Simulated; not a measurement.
# LaCoAsO (P4/nmm): equation of state

An exercise on one series of results from a longer session: the logs are not shown, and one member is left open.

Method: DFT PBE+U (U_eff = 3.3 eV on Co 3d), scalar-relativistic, plane waves, PAW.

### Starting point

It takes space group P4/nmm (No. 129, tetragonal). The conventional cell has a = 4.128 Å, b = 4.128 Å, c = 8.227 Å, α = 90.00°, β = 90.00°, γ = 90.00°. La (site symmetry 4mm) is surrounded by 4 O at 2.39 Å. Co (site symmetry -4m2) is surrounded by 4 As at 2.33 Å. As (site symmetry 4mm) has 4 Co at 2.33 Å as nearest neighbours. Around O (site symmetry -4m2) lie 4 La at 2.39 Å.

Structure file:

```
La Co As O
1.0
     4.12812    0.00000    0.00000
     0.00000    4.12812    0.00000
     0.00000    0.00000    8.22721
La Co As O
2 2 2 2
Direct
  0.00000 0.50000 0.85345
  0.50000 0.00000 0.14655
  0.00000 0.00000 0.50000
  0.50000 0.50000 0.50000
  0.00000 0.50000 0.36903
  0.50000 0.00000 0.63097
  0.00000 0.00000 0.00000
  0.50000 0.50000 0.00000
```

This cell comes from an earlier session at PBE+U (U_eff = 3.3 eV on Co 3d): 17.525 Å³/atom at -0.02 GPa, on a 6×6×4 mesh.

Volume factors to run: 0.980, 1.020, 0.960, 1.040.

Set-up of the first run:

The input, input.yaml:

```yaml
crystal:
  lattice:
    - [4.100415387, 0.0, 0.0]
    - [0.0, 4.100415387, 0.0]
    - [0.0, 0.0, 8.1719910992]
  atoms:
    - { symbol: La, position: [0.0, 0.5, 0.853449404] }
    - { symbol: La, position: [0.5, 0.0, 0.146550596] }
    - { symbol: Co, position: [0.0, 0.0, 0.5], spin: 0.86 }
    - { symbol: Co, position: [0.5, 0.5, 0.5], spin: 0.86 }
    - { symbol: As, position: [0.0, 0.5, 0.3690281892] }
    - { symbol: As, position: [0.5, 0.0, 0.6309718108] }
    - { symbol: O, position: [0.0, 0.0, 0.0] }
    - { symbol: O, position: [0.5, 0.5, 0.0] }
basis:
  ecutwfc: 420
  ecutrho_ratio: 4
kpoints:
  mp_grid: { grid: [6, 6, 4] }
hamiltonian:
  xc: pbe
  hubbard:
    sites:
      - { species: Co, l: d, u_eff: 3.3, starting_ns: start.occupation_matrices }
    ns_hold: { iters: 6 }
scf:
  occupations: { method: gaussian, width: 0.05 }
  lower_state_search: "off"
output:
  forces: true
  stress: true
  eigenvalues: true
  populations: true
magnetization:
  spin_polarized: true
relax:
  f_tol: 0.01
  max_steps: 40
  cell: { stress_tol: 0.1, fix: [volume] }
```

start.occupation_matrices holds the open shells' occupation matrices from the neighbouring geometry.

The run is started by

```console
$ dft run input.yaml --threads 4 --pin off --max-ram 10240MiB --backend cpu --events-out ev --progress --plain --runs-dir out
```

Steps of the session up to this table: Scaling the volume by 0.980; Volume × 1.020; Scaling the volume by 0.960; At 1.040 of the relaxed volume.

One table of the session follows, with a row left open; its other results are not shown here.

It belongs to the step «The fit». 

| volume (Å³/atom) | energy (meV/atom) | pressure (GPa) | moment of atom 3 (μB) |
| --- | --- | --- | --- |
| 16.824 | 8.11 | 3.86 | 0.77 |
| 17.175 | 1.94 | 1.82 | 0.78 |
| 17.525 | 0.00 | -0.02 | 0.78 |
| 17.876 | ? | ? | ? |
| 18.226 | 7.07 | -3.11 | 0.79 |

Estimate the missing values for volume (Å³/atom) = 17.876.

Worked estimate for «energy (meV/atom)». A straight line through the neighbours (17.525, 0.00) and (18.226, 7.07) gives 0.00 + (7.07 − 0.00) × (17.876 − 17.525) / (18.226 − 17.525) = 3.54; a parabola fitted to 3 rows on both sides gives 1.71.

The run gave: energy (meV/atom): 1.85; pressure (GPa): -1.64; moment of atom 3 (μB): 0.79. In «energy (meV/atom)» the line misses by +1.69 and the parabola by -0.14.

To keep in mind: Warnings in the runs' records: filled band counts differ across k points, stability check not made.

Run times: 5 of the runs behind this (inputs of 8 atoms) needed 65 s to 2.4 min of wall time each (median 2.2 min), on 4 threads of Intel Xeon at 2.7 GHz. The hosts were shared with other jobs. The program was a development build.
